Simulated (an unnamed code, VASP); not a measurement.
# Cross-check of AlN between VASP and the unnamed code

Aim: how closely do two programs agree when they are given the same cell, functional and k mesh? The structure shown comes from an earlier run, which isn't shown and may have moved the atoms alone.

Calculated with the unnamed code; plane waves, with VASP 6.6.1 beside it; r2SCAN.

**1. The structure**

The structure is hexagonal, space group P6_3mc (No. 186). Conventional cell: a = 3.107 Å, b = 3.107 Å, c = 4.978 Å, α = 90.00°, β = 90.00°, γ = 120.00°. Nearest to Al lie 4 N at 1.89 to 1.90 Å. Nearest to N lie 4 Al at 1.89 to 1.90 Å. Farther neighbours and most contacts between anions are not listed.

**2. The unnamed code: elastic constants, r2SCAN**

The unnamed code runs on its default PAW (the set named soft_2) files.

Elastic constants are differences of stresses under small strains, so they test the stress and the mesh.

Input file input.yaml:

```yaml
crystal:
  lattice:
    - [3.1067016594, 0.0, 0.0]
    - [-1.5533508297, 2.690482559, 0.0]
    - [0.0, 0.0, 4.9783312735]
  atoms:
    - { symbol: Al, position: [0.6666666667, 0.3333333333, 0.0001705992] }
    - { symbol: Al, position: [0.3333333333, 0.6666666667, 0.5001705992] }
    - { symbol: "N", position: [0.6666666667, 0.3333333333, 0.3818294008] }
    - { symbol: "N", position: [0.3333333333, 0.6666666667, 0.8818294008] }
kpoints:
  mp_grid: { grid: [9, 9, 4] }
hamiltonian:
  xc: r2scan
scf:
  occupations: { method: gaussian, width: 0.02 }
output:
  forces: true
  stress: true
  eigenvalues: true
elastic:
  mode: relaxed_ion
  stencil: two_point
```

The run is started by

```sh
> dft run input.yaml --threads 4 --pin off --max-ram 8192MiB --backend cpu --events-out ev --progress --plain --runs-dir out
```

Numbers of over 12 decimals in the logs are rounded to 6 here.

The program printed:

```text
Engine: dft, x86_64-unknown-linux-gnu
Pseudopotentials: kind: paw
Pseudopotential: Al, paw, valence charge 3, recommended cutoff 500 eV (meta_gga), Al.paw
Pseudopotential: N, paw, valence charge 5, recommended cutoff 500 eV (meta_gga), N.paw
Functional definition: r2SCAN
  parameter k0 = 0.174
  parameter k1 = 0.065
  parameter a1 = 4.9479
  exchange = r2scan_x(k0 = k0, k1 = k1, a1 = a1)
  correlation = r2scan_c
Crystal: 4 atoms, lattice volume = 41.612 Å³
Basis set: ecut = 500 eV, 1087 PW (Γ), exchange–correlation on 96×96×160 points (64 copies of the dense FFT grid, shifted against one another)
Bands: 12, of which v1, the nominal top of the filled ones, is band 8 counted from 1 (7 counted from 0)
Symmetry: 12 space group operations
Space group: P63mc (ITA 186), of the structure as read, at distance tolerance 3.5e-5 Å
k-points: 36 of 324 (time reversal used)
Non-local potential: Al, projectors of the file, l = 0: 2, l = 1: 2, l = 2: 1
Non-local potential: N, projectors of the file, l = 0: 2, l = 1: 2, l = 2: 1
PAW form: soft (Blöchl's): semilocal exchange-correlation on the pseudo side does not see the compensation charge
PAW frozen core: Al, regenerated for the run's functional (the file was generated under x = pbe(κ = 0.804, μ = 0.219515), c = pbe(β = 0.066725))
PAW frozen core: N, regenerated for the run's functional (the file was generated under x = pbe(κ = 0.804, μ = 0.219515), c = pbe(β = 0.066725))
PAW one-centre angular grid: Al, 302 points (default); XC on 160 Gauss nodes
PAW one-centre angular grid: N, 302 points (default); XC on 160 Gauss nodes
Initial density: superposition of atomic densities (neutral atoms: chi_scale 0, normalization atom), corrected by the library's trained network
Initial wavefunctions: pseudopotential atomic-orbital guess
Functional: x = r2scan, c = r2scan; τ floored in thin density (d = 2e-4 eV/Å³)
SCF iter   1: F=—  HF=-1856.828085 eV  |F-HF|=—  |Δ(HF+E_count)|=         —  Δρ=6.55e-3  dr2=1.75e-2  dr2_τ=3.14e-1  ethr=1.77e-3  ⟨swp⟩=6.2  Hψ=2934  notcnv=0
preconditioner: auto → none  [insulator: Δε(μ)=4.781 eV  Ē_g=14.230 eV  σ=0.020 eV  W_gap=1.00  n_scr=2 (ndim 8)  ℏωp=23.0 eV  f_vac=0.000  D(μ)=0.00/eV (n_scr^D=0)  ε∞_Penn≈3.6]
SCF iter   2: F=—  HF=-1856.970727 eV  |F-HF|=—  |Δ(HF+E_count)|=   1.43e-1  Δρ=4.51e-3  dr2=3.81e-3  dr2_τ=2.91e-4  ethr=1.09e-4  ⟨swp⟩=3.0  Hψ=1287  notcnv=0
SCF iter   3: F=—  HF=-1856.970399 eV  |F-HF|=—  |Δ(HF+E_count)|=   3.28e-4  Δρ=6.66e-4  dr2=1.36e-4  dr2_τ=5.89e-5  ethr=2.38e-5  ⟨swp⟩=2.0  Hψ=576  notcnv=0
SCF iter   4: F=—  HF=-1856.970388 eV  |F-HF|=—  |Δ(HF+E_count)|=   1.09e-5  Δρ=1.87e-4  dr2=1.53e-5  dr2_τ=8.99e-7  ethr=8.49e-7  ⟨swp⟩=2.1  Hψ=676  notcnv=0
SCF iter   5: F=—  HF=-1856.970384 eV  |F-HF|=—  |Δ(HF+E_count)|=   4.12e-6  Δρ=4.70e-5  dr2=1.08e-6  dr2_τ=1.09e-7  ethr=9.58e-8  ⟨swp⟩=2.0  Hψ=707  notcnv=0
SCF iter   6: F=—  HF=-1856.970384 eV  |F-HF|=—  |Δ(HF+E_count)|=   2.86e-7  Δρ=2.24e-5  dr2=2.47e-7  dr2_τ=4.66e-9  ethr=6.78e-9  ⟨swp⟩=2.0  Hψ=685  notcnv=0
SCF iter   7: F=—  HF=-1856.970384 eV  |F-HF|=—  |Δ(HF+E_count)|=   2.59e-8  Δρ=6.17e-6  dr2=1.87e-8  dr2_τ=4.14e-10  ethr=1.55e-9  ⟨swp⟩=2.0  Hψ=694  notcnv=0
SCF iter   8: F=—  HF=-1856.970384 eV  |F-HF|=—  |Δ(HF+E_count)|=   2.72e-9  Δρ=8.52e-7  dr2=3.54e-10  dr2_τ=7.82e-12  ethr=1.17e-10  ⟨swp⟩=2.2  Hψ=648  notcnv=0
SCF iter   9: F=—  HF=-1856.970384 eV  |F-HF|=—  |Δ(HF+E_count)|=  5.80e-11  Δρ=7.53e-8  dr2=2.77e-12  dr2_τ=8.42e-14  ethr=2.21e-12  ⟨swp⟩=2.2  Hψ=648  notcnv=0
SCF iter  10: F=-1856.970384 eV  HF=-1856.970384 eV  |F-HF|=2.27e-13  |Δ(HF+E_count)|=  6.82e-13  Δρ=2.46e-9  dr2=1.66e-15  dr2_τ=1.67e-16  ethr=1.00e-12  ⟨swp⟩=2.8  Hψ=1695  notcnv=0
SCF 1 converged in 10 iterations: F = -1856.970384 eV  dr2 = 1.66e-15
  greatest PAW one-centre occupation: 0.794 electrons in one spin orbital (limit 2), on the N atom at site 3 (counted from 0), in its partial waves of l = 0
relax step   1: F+E_penalty+E_count = -1856.97038355 eV  Δ(F+E_penalty+E_count) = +0.000e0 eV  max|allowed force component| = 2.635e-3 eV/Å  Δτ_max = 0.0000 Å  (10 SCF iters, accepted)
[...]
relax step   2: F+E_penalty+E_count = -1856.97031823 eV  Δ(F+E_penalty+E_count) = -6.877e-6 eV  max|allowed force component| = 2.037e-4 eV/Å  Δτ_max = 0.0003 Å  (8 SCF iters, accepted)
[...]
relax step   3: F+E_penalty+E_count = -1856.97031823 eV  Δ(F+E_penalty+E_count) = -2.207e-9 eV  max|allowed force component| = 6.478e-5 eV/Å  Δτ_max = 0.0000 Å  (6 SCF iters, accepted)
[...]
relax step   4: F+E_penalty+E_count = -1856.97031823 eV  Δ(F+E_penalty+E_count) = -3.363e-10 eV  max|allowed force component| = 1.531e-6 eV/Å  Δτ_max = 0.0000 Å  (5 SCF iters, accepted)
iter 1 solved again at ethr=1.00e-12 eV; its pass at ethr=3.10e-3 eV (dr2=7.11e-14 eV) is discarded
SCF iter   1: F=—  HF=-1856.970318 eV  |F-HF|=—  |Δ(HF+E_count)|=         —  Δρ=1.44e-8  dr2=7.07e-14  dr2_τ=9.95e-15  ethr=1.00e-12  ⟨swp⟩=2.2  Hψ=7906  notcnv=0
SCF iter   2: F=-1856.970318 eV  HF=-1856.970318 eV  |F-HF|=4.55e-13  |Δ(HF+E_count)|=    0.00e0  Δρ=7.58e-9  dr2=1.70e-14  dr2_τ=3.80e-15  ethr=1.00e-12  ⟨swp⟩=4.0  Hψ=3535  notcnv=0
SCF 31 converged in 2 iterations: F = -1856.970318 eV  dr2 = 1.70e-14
SCF converged after 2 iterations
Free energy (F): -1856.970384 eV
Harris-Foulkes:  -1856.970384 eV  (|F-HF|=0.00e0)
Internal energy: -1856.970384 eV  (E = F + TS)
E sigma→0 (E₀):  -1856.970384 eV
Fermi energy:    9.369428 eV
--- Per-component energies (eV) ---
  E_band       = 23.152706
  E_kinetic    = 321.371179
  E_local      = -448.692603  (includes V_loc(G=0)·N_el)
  E_nonlocal   = 108.523191
  E_hartree    = 157.348719
  E_xc         = -197.825625
  E_vxc        = -238.490736  (∫ρ·V_xc dr)
  E_paw        = -1204.936401  (= ΣΔE_a)
  E_vpaw       = -47.058892  (= ΣTr[D̂ρ^β])
  E_aug_tail   = 0.000038  (compensation charges beyond the density's cutoff)
  E_vtau       = 12.803090  (kinetic-family band-sum trace: ∫τ·v_τ [+ j·A + Jᵃ·Aᵃ] dr)
  E_ewald      = -592.579537
  E_core_change = -0.179345  (= ΣΔE_core)
  E_smearing   = -0.000000  (= −TS)
  E_closure    = 0.000000  (closes the sum)
  Σ components = -1856.970384   (vs F -1856.970384, Δ=0.00e0)
--- Forces (eV/Å), atoms counted from 1 ---
  atom   1  Al     0.00000000     0.00000000     0.00000997
  atom   2  Al    -0.00000000    -0.00000000     0.00000997
  atom   3  N     -0.00000000    -0.00000000     0.00001214
  atom   4  N      0.00000000     0.00000000     0.00001214
  max |Σ_I F_I| component: 4.42e-5 eV/Å
--- Stress (GPa, compression-positive) ---
        0.009211       0.000000      -0.000000
        0.000000       0.009211      -0.000000
       -0.000000      -0.000000       0.013842
  P = ⅓ Tr σ = 0.0108 GPa (0.108 kbar)
--- Band table (eV; the first three rows and the last of 36) ---
  k-point 0: bands = [... 4 lower, 6.0432, 6.7059, 6.7059, 6.9295, 11.8093, 14.4561, 18.5304, 18.9817]
  k-point 1: bands = [... 4 lower, 6.1355, 6.1355, 6.6040, 6.6040, 12.7805, 14.5545, 18.1823, 18.9384]
  k-point 2: bands = [... 4 lower, 6.3650, 6.3650, 6.3650, 6.3650, 14.1599, 14.1599, 18.2470, 18.2470]
  k-point 35: bands = [... 4 lower, 3.0083, 3.0083, 6.1160, 6.1160, 15.0796, 15.0796, 15.5732, 15.5732]
--- Elastic constants: 3 strain directions × 2 members + reference (group order 12) ---
  dense FFT box of the reference and of every strained cell: 24×24×40
  strains applied: 11, 33, 23; error gains: componentwise 1.00 (the most a stress slope's error grows in a printed constant), spectral 1.41 (1 for all six strains in a standard setting)
  reference relaxed by the batch: 3 steps; max|allowed force component| 2.64e-3 eV/Å at the deck's positions, 1.13e-6 at the last accepted step, 1.04e-6 by the solve of record
  largest displacement 1.0e-4 Å; the constants are those of the deck's cell at these positions:
  atoms:
    - { symbol: Al, position: [0.666667, 0.333333, 0.000190875] }
    - { symbol: Al, position: [0.333333, 0.666667, 0.500191] }
    - { symbol: N, position: [0.666667, 0.333333, 0.381809] }
    - { symbol: N, position: [0.333333, 0.666667, 0.881809] }
  C = ∂σ_k/∂η_j (tension-positive GPa; Voigt order 11 22 33 23 13 12):
       408.471    138.273    105.094     -0.000      0.000      0.000
       138.273    408.471    105.094     -0.000      0.000      0.000
       105.043    105.043    384.716     -0.000      0.000      0.000
         0.000     -0.000      0.000    123.340      0.000      0.000
        -0.000      0.000      0.000     -0.000    123.340      0.000
        -0.000      0.000      0.000     -0.000      0.000    135.099
  reference stress σ⁰ (GPa):     -0.009     -0.009     -0.014      0.000      0.000      0.000
  C* (energy form; C + prestress term) asymmetry max|C*_kj − C*_jk| = 5.613e-2 GPa — a small one proves nothing (zero by symmetry where the batch's group is 432, −43m or m−3m); a large one is finite-difference/SCF noise where every solve meets its electron count
  moduli (Voigt/Reuss/Hill, GPa): K = 210.94/210.14/210.54   G = 133.24/132.48/132.86   E = 329.31   ν = 0.239
  mechanically stable: yes (min eigenvalue of sym C = 123.34 GPa)
  strain η (Voigt 11):  stress-route row diagonal C_11 = 408.47 GPa, energy-path curvature d²(F+E_count+ΔE)/dδ²/Ω₀ = 408.40 GPa
         δ    σ_11 (GPa)             F (eV)   n_scf  n_hpsi   n_pw
    -2.000e-3      -0.8303       -1856.9701636       2    9569   1087   relax 4 steps, max|allowed force component| 1.10e-5 eV/Å
     2.000e-3       0.8036       -1856.9701752       2    9256   1087   relax 3 steps, max|allowed force component| 8.18e-6 eV/Å
  strain η (Voigt 33):  stress-route row diagonal C_33 = 384.72 GPa, energy-path curvature d²(F+E_count+ΔE)/dδ²/Ω₀ = 384.66 GPa
         δ    σ_33 (GPa)             F (eV)   n_scf  n_hpsi   n_pw
    -2.000e-3      -0.7831       -1856.9701742       2    4467   1087   relax 3 steps, max|allowed force component| 1.21e-6 eV/Å
     2.000e-3       0.7557       -1856.9701938       2    4438   1087   relax 3 steps, max|allowed force component| 1.79e-6 eV/Å
  strain η (Voigt 23):  stress-route row diagonal C_44 = 123.34 GPa, energy-path curvature d²(F+E_count+ΔE)/dδ²/Ω₀ = 123.30 GPa
         δ    σ_23 (GPa)             F (eV)   n_scf  n_hpsi   n_pw
    -2.000e-3      -0.2467       -1856.9703182       2   11749   1087   relax 3 steps, max|allowed force component| 1.17e-5 eV/Å
     2.000e-3       0.2467       -1856.9703182       2   12216   1087   relax 4 steps, max|allowed force component| 1.53e-6 eV/Å
```

Run time: 23 s. Hardware: 4 threads of Intel Xeon 6975P-C (Granite Rapids), shared host; peak memory 0.62 GiB.

[end of part 1 of 2]

[Lines on the potential files, build, host, timing and source positions are cut from VASP's logs without a mark.]

[Logs are printed without paths, hosts, clocks, repeated set-up lines and the standing remarks that a program may print on its own settings, such as how far it seeks lower states.]

[Hosts, paths, dates, database ids (printed as entryN), source tags and the programs' standing remarks are cut or masked in the printed files.]

[VASP runs that did not converge can be left out without a line of their own.]
